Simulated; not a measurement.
All numbers below come from DFT PBE, scalar-relativistic, plane waves, PAW. All cells share a 420 eV cutoff and Γ-centred k meshes spaced about 0.3 Å⁻¹ or finer (0.25 for metals, 2π included). No spin polarisation.

These are static total energies at zero pressure.

Compare these two cells of NbAs, each relaxed at this level.

A.

```
CELL_PARAMETERS angstrom
-1.73661 1.73661 5.87608
1.73661 -1.73661 5.87608
1.73661 1.73661 -5.87608
ATOMIC_POSITIONS crystal
Nb 0.49890 0.49890 0.00000
Nb 0.24890 0.74890 0.50000
As 0.66710 0.16710 0.50000
As 0.91710 0.91710 0.00000
```

B.

```
CELL_PARAMETERS angstrom
3.42468 0.00000 0.00000
-1.71234 2.96586 0.00000
0.00000 0.00000 3.48803
ATOMIC_POSITIONS crystal
Nb 0.00000 0.00000 0.00000
As 0.33333 0.66667 0.50000
```

Question: Which form is favoured at zero pressure, and by what margin per atom?

Answer: A is lower, by 7 meV/atom. A has space group I4_1md (No. 109), 17.7 Å³/atom and no gap on its mesh; B has the tungsten carbide type, space group P-6m2 (No. 187), 17.7 Å³/atom and no gap. Counting As atoms around Nb (those within 1.25 times the shortest such distance or 1.15 times the sum of covalent radii, 1.27 where that leaves under three), A and B both have Nb 6. Both come from trial cells of a structure search. A has the structure into which a cell as deposited in COD relaxes.

The k mesh leaves some 4 meV/atom of noise in the energy of each metallic cell. The zero gap of I4_1md may come from the functional, which often closes small gaps, or the cell may be a true semimetal. Trial moments fell under 0.15 μB along the way in I4_1md and P-6m2; another start might hold them. With atoms moved at random, A and B came back.

Wall time of the runs, where recorded: PBE single point (2 runs, 2 to 4 atoms), 2 to 14 s each on one thread; PBE cell relaxation (3 runs, 2 to 4 atoms), 22 to 72 s each on one thread; PBE phonon run, 2.8 min on 3 threads. They ran on AMD EPYC 9R45 (Zen 5). Launch command of the longest: `dft run input.yaml --threads 3 --pin off --max-ram 7680MiB --backend cpu --events-out ev --progress --plain --runs-dir out`. Each time covers all that its run computed. The hosts were shared with other jobs. The program was a development build.
